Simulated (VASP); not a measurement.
# CuO (P4/mmm) in VASP: settings compared, part 2 of 2

VASP 6.6.1. The steps go on from the part before.

### Step 9. Equation of state, PBEsol, 10.54 Å³/atom (volume scaled by 0.94)

INCAR reads:

```
PREC     = Accurate       # precision mode
ENCUT    = 520            # plane-wave cutoff, eV
EDIFF    = 1E-7           # SCF threshold, eV
ISMEAR   = -1             # smearing method
SIGMA    = 0.05           # smearing width, eV
LREAL    = F              # projectors in reciprocal space
LASPH    = T              # aspherical terms in the spheres
NELM     = 100            # most SCF steps
ALGO     = Normal         # electronic algorithm
ISIF     = 2              # what is computed and relaxed
LWAVE    = F              # write WAVECAR
LCHARG   = F              # write CHGCAR
GGA      = PS             # functional
NBANDS   = 34             # bands
KPAR     = 2
```

KPOINTS reads:

```
Automatic mesh
0
Gamma
  7 7 7
```

POSCAR reads:

```
CuO
1.0
    4.0759960844      0.0000000000      0.0000000000
    0.0000000000      4.0759960844      0.0000000000
    0.0000000000      0.0000000000      3.8082810784
Cu O
3 3
Direct
    0.5000000000      0.0000000000      0.5000000000
    0.0000000000      0.5000000000      0.5000000000
    0.0000000000      0.0000000000      0.0000000000
    0.0000000000      0.0000000000      0.5000000000
    0.5000000000      0.0000000000      0.0000000000
    0.0000000000      0.5000000000      0.0000000000
```

Potentials or basis: VASP PAW PBE potentials, release 64 (Cu, O).

Command:

```bash
> cat potpaw_PBE.64/Cu/POTCAR potpaw_PBE.64/O/POTCAR > POTCAR
> mpirun -np 2 vasp_std > vasp.out
```

Run time: 46 s. Hardware: 2 MPI ranks of Intel Xeon Platinum 8488C (Sapphire Rapids), shared host; peak memory 0.19 GiB.

It converged, with:

| Property | Result |
| --- | --- |
| Free energy | -30.5585 eV |
| Pressure | 5.1 GPa |
| Band gap on the k mesh | none (metal or under the smearing width) |

Caveat: the PAW data sets were made with another functional, which shifts forces and pressure a little; an odd number of electrons without spin polarisation forces a metal; a magnetic or distorted state may lie lower; the run has no spin polarisation; semilocal functionals often make such compounds metallic where correlation or magnetic order opens a gap, which also shifts bond lengths.

### Step 10. Equation of state, PBEsol, 10.77 Å³/atom (volume scaled by 0.96)

INCAR is that of step 9.

KPOINTS is that of step 9.

Edit POSCAR of step 9 so:

```diff
@@ -2,5 +2,5 @@
 1.0
-    4.0759960844      0.0000000000      0.0000000000
-    0.0000000000      4.0759960844      0.0000000000
-    0.0000000000      0.0000000000      3.8082810784
+    4.1047012280      0.0000000000      0.0000000000
+    0.0000000000      4.1047012280      0.0000000000
+    0.0000000000      0.0000000000      3.8351008429
 Cu O
```

Command:

```bash
> cat potpaw_PBE.64/Cu/POTCAR potpaw_PBE.64/O/POTCAR > POTCAR
> mpirun -np 2 vasp_std > vasp.out
```

Run time: 44 s. Hardware: 2 MPI ranks of Intel Xeon Platinum 8488C (Sapphire Rapids), shared host; peak memory 0.21 GiB.

The run converged. Its results:

| Item | Value |
| --- | --- |
| Free energy | -30.5871 eV |
| Pressure | 1.3 GPa |
| Band gap on the k mesh | none (metal or under the smearing width) |

Caveat: the PAW data sets were made with another functional, which shifts forces and pressure a little; an odd number of electrons without spin polarisation forces a metal; a magnetic or distorted state may lie lower; the run has no spin polarisation; semilocal functionals often make such compounds metallic where correlation or magnetic order opens a gap, which also shifts bond lengths.

### Step 11. Equation of state, PBEsol, 10.99 Å³/atom (volume scaled by 0.98)

INCAR is that of step 10.

KPOINTS is that of step 10.

Edit POSCAR of step 10 so:

```diff
@@ -2,5 +2,5 @@
 1.0
-    4.1047012280      0.0000000000      0.0000000000
-    0.0000000000      4.1047012280      0.0000000000
-    0.0000000000      0.0000000000      3.8351008429
+    4.1330104069      0.0000000000      0.0000000000
+    0.0000000000      4.1330104069      0.0000000000
+    0.0000000000      0.0000000000      3.8615506501
 Cu O
```

Command:

```bash
> cat potpaw_PBE.64/Cu/POTCAR potpaw_PBE.64/O/POTCAR > POTCAR
> mpirun -np 2 vasp_std > vasp.out
```

It took 46 s on 2 MPI ranks of Intel Xeon Platinum 8488C (Sapphire Rapids), shared host; peak memory 0.2 GiB.

It converged, with:

```yaml
Free_energy: -30.5861 eV
Pressure: -2.0 GPa
Band_gap_on_the_k_mesh: none (metal or under the smearing width)
```

Caveat: the PAW data sets were made with another functional, which shifts forces and pressure a little; an odd number of electrons without spin polarisation forces a metal; a magnetic or distorted state may lie lower; the run has no spin polarisation; semilocal functionals often make such compounds metallic where correlation or magnetic order opens a gap, which also shifts bond lengths.

### Step 12. Equation of state, PBEsol, 11.44 Å³/atom (volume scaled by 1.02)

INCAR is that of step 11.

KPOINTS is that of step 11.

Edit POSCAR of step 11 so:

```diff
@@ -2,5 +2,5 @@
 1.0
-    4.1330104069      0.0000000000      0.0000000000
-    0.0000000000      4.1330104069      0.0000000000
-    0.0000000000      0.0000000000      3.8615506501
+    4.1884936772      0.0000000000      0.0000000000
+    0.0000000000      4.1884936772      0.0000000000
+    0.0000000000      0.0000000000      3.9133897305
 Cu O
```

Potentials or basis: VASP PAW PBE potentials, release 64 (Cu, O).

Command:

```bash
> cat potpaw_PBE.64/Cu/POTCAR potpaw_PBE.64/O/POTCAR > POTCAR
> mpirun -np 2 vasp_std > vasp.out
```

Run time: 43 s. Hardware: 2 MPI ranks of Intel Xeon Platinum 8488C (Sapphire Rapids), shared host; peak memory 0.2 GiB.

The run converged. Its results:

* Free energy: -30.5082 eV
* Pressure: -7.5 GPa
* Band gap on the k mesh: none (metal or under the smearing width)

Caveat: the PAW data sets were made with another functional, which shifts forces and pressure a little; an odd number of electrons without spin polarisation forces a metal; a magnetic or distorted state may lie lower; the run has no spin polarisation; semilocal functionals often make such compounds metallic where correlation or magnetic order opens a gap, which also shifts bond lengths.

### Step 13. Equation of state, PBEsol, 11.67 Å³/atom (volume scaled by 1.04)

INCAR is that of step 12.

KPOINTS is that of step 12.

Edit POSCAR of step 12 so:

```diff
@@ -2,5 +2,5 @@
 1.0
-    4.1884936772      0.0000000000      0.0000000000
-    0.0000000000      4.1884936772      0.0000000000
-    0.0000000000      0.0000000000      3.9133897305
+    4.2156924503      0.0000000000      0.0000000000
+    0.0000000000      4.2156924503      0.0000000000
+    0.0000000000      0.0000000000      3.9388020641
 Cu O
```

Command:

```bash
> cat potpaw_PBE.64/Cu/POTCAR potpaw_PBE.64/O/POTCAR > POTCAR
> mpirun -np 2 vasp_std > vasp.out
```

It took 44 s on 2 MPI ranks of Intel Xeon Platinum 8488C (Sapphire Rapids), shared host; peak memory 0.21 GiB.

Results (log left out):

| Item | Value |
| --- | --- |
| Free energy | -30.4367 eV |
| Pressure | -9.9 GPa |
| Band gap on the k mesh | none (metal or under the smearing width) |

Caveat: the PAW data sets were made with another functional, which shifts forces and pressure a little; an odd number of electrons without spin polarisation forces a metal; a magnetic or distorted state may lie lower; the run has no spin polarisation; semilocal functionals often make such compounds metallic where correlation or magnetic order opens a gap, which also shifts bond lengths.

### Step 14. Equation of state, PBEsol, 11.89 Å³/atom (volume scaled by 1.06)

INCAR is that of step 13.

KPOINTS is that of step 13.

Edit POSCAR of step 13 so:

```diff
@@ -2,5 +2,5 @@
 1.0
-    4.2156924503      0.0000000000      0.0000000000
-    0.0000000000      4.2156924503      0.0000000000
-    0.0000000000      0.0000000000      3.9388020641
+    4.2425447185      0.0000000000      0.0000000000
+    0.0000000000      4.2425447185      0.0000000000
+    0.0000000000      0.0000000000      3.9638906518
 Cu O
```

Command:

```bash
> cat potpaw_PBE.64/Cu/POTCAR potpaw_PBE.64/O/POTCAR > POTCAR
> mpirun -np 2 vasp_std > vasp.out
```

It took 45 s on 2 MPI ranks of Intel Xeon Platinum 8488C (Sapphire Rapids), shared host; peak memory 0.21 GiB.

Results (log left out):

| Property | Result |
| --- | --- |
| Free energy | -30.3468 eV |
| Pressure | -11.9 GPa |
| Band gap on the k mesh | none (metal or under the smearing width) |

Caveat: the PAW data sets were made with another functional, which shifts forces and pressure a little; an odd number of electrons without spin polarisation forces a metal; a magnetic or distorted state may lie lower; the run has no spin polarisation; semilocal functionals often make such compounds metallic where correlation or magnetic order opens a gap, which also shifts bond lengths.

### Step 15. Equation of state, PBEsol

Potentials or basis: VASP PAW PBE potentials, release 64 (Cu, O).

No new run: the results of the series are fitted here.

Results:

* Equilibrium volume: 10.87 Å³/atom
* Bulk modulus at fixed shape and positions: 161 GPa
* Pressure derivative of the bulk modulus: 4.7

Energy against volume, from the lowest point:
```csv
volume (Å³/atom),energy (meV/atom)
10.545,4.78
10.769,0.00
10.994,0.16
11.218,4.71
11.442,13.15
11.667,25.06
11.891,40.05
```

Caveat: the cell was scaled at fixed shape and fractional positions, which overstates the stiffness of a crystal with free parameters, most of all of layers and chains; the PAW data sets were made with another functional, which shifts forces and pressure a little; the run has no spin polarisation.
